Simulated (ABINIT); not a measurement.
Runs of ABINIT 10.8.3 (patched build) on TiSi. Symmetry: Cmmm, No. 65, orthorhombic system. Conventional cell: a = 3.632 Å, b = 4.235 Å, c = 3.804 Å, α = 90.00°, β = 90.00°, γ = 90.00°. Ti (site symmetry mmm) is surrounded by 8 Si at 2.63 to 2.85 Å and 4 Ti at 2.79 Å. Si (site symmetry mmm) has 8 Ti at 2.63 to 2.85 Å and 4 Si at 2.79 Å as nearest neighbours. The cell comes from a database or a generator and needn't be the stable form of this composition.

| potentials or basis | cutoff (eV) | fine-grid cutoff | gap on the mesh (eV) | pressure (GPa) |
| --- | --- | --- | --- | --- |
| PseudoDojo NC SR PBE v0.5 standard | 1143 | - | none | 0.0 |
| SG15 NC PBE v1.2 | 707 | - | none | (a) |
| PseudoDojo NC SR PBE v0.4 stringent | 1143 | - | none | 0.0 |
| unnamed-code NC PBE | 1143 | - | none | 0.0 |
| PseudoDojo NC SR PBE v0.4.1 standard | 1143 | - | none | 0.0 |
| SPMS NC PBE v1.0 | 816 | - | none | 0.0 |
| PseudoDojo NC SR PBE v0.5 stringent | 1143 | - | none | 0.0 |
| JTH PAW PBE v2.0 | 408 | 816.342 eV | none | 0.3 |

Alike in all rows: task single point; level PBE; no spin polarisation; cell as given; k mesh 10 × 10 × 7; smearing fermi-dirac 0.05 eV.

Problem. Fill in the values left out.

Solution. (a) 0.2.

A gap of «none» marks a metal or a gap under the smearing width.

Cost: 8 timed runs behind this (PBE single point; inputs of 2 atoms) took 50 s to 1.9 min of wall time each (median 1.9 min), on one thread of Arm Neoverse V1. Launch command: `abinit run.abi > log 2>&1`. The hosts were shared with other jobs, which can slow a run.
